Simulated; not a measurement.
# GePt$_{3}$: zone-centre modes

The calculation used DFT PBEsol, scalar-relativistic, plane waves, PAW. Settings: 420 eV plane-wave cutoff, Γ-centred 8×8×10 mesh, Fermi-Dirac smearing of 0.15 eV. No spin polarisation. Phonons by linear response, acoustic sum rule imposed.

Equilibrium structure at this level:
```
Ge Pt
1.0
     3.91644   -3.90922    0.05005
     3.91644    3.90922    0.05005
    -3.85740    0.00000    3.89134
Ge Pt
2 6
Direct
  0.26972 0.26972 0.49831
  0.73028 0.73028 0.50169
  0.26468 0.73532 0.50000
  0.73532 0.26468 0.50000
  0.71879 0.71879 0.04365
  0.28121 0.28121 0.95635
  0.80193 0.19807 0.00000
  0.19807 0.80193 0.00000
```

In a metal, frequencies and elastic constants depend on the k mesh and the smearing, soft modes and shear constants most. Spin–orbit coupling is left out, which can shift energies with elements as heavy as these.

Problem. Is this structure stable against zone-centre distortions?

Solution. Yes, at Γ: no optical mode is imaginary. Strains and other wave vectors aren't tested by this run.

Problem. List the optical modes at Γ (i marks imaginary ones).

Solution.
```tsv
frequency (meV)	degeneracy
6.3	1
6.4	1
9.4	1
10.6	1
11.3	1
12.0	1
12.2	1
12.3	1
13.0	1
13.9	1
14.4	1
15.4	1
16.4	1
17.3	1
22.1	1
22.3	1
22.7	1
23.9	1
23.9	1
28.0	1
29.6	1
```

Cost: 1 run of about 55 core-minutes, on Intel Xeon 6975P-C (Granite Rapids) (shared hosts).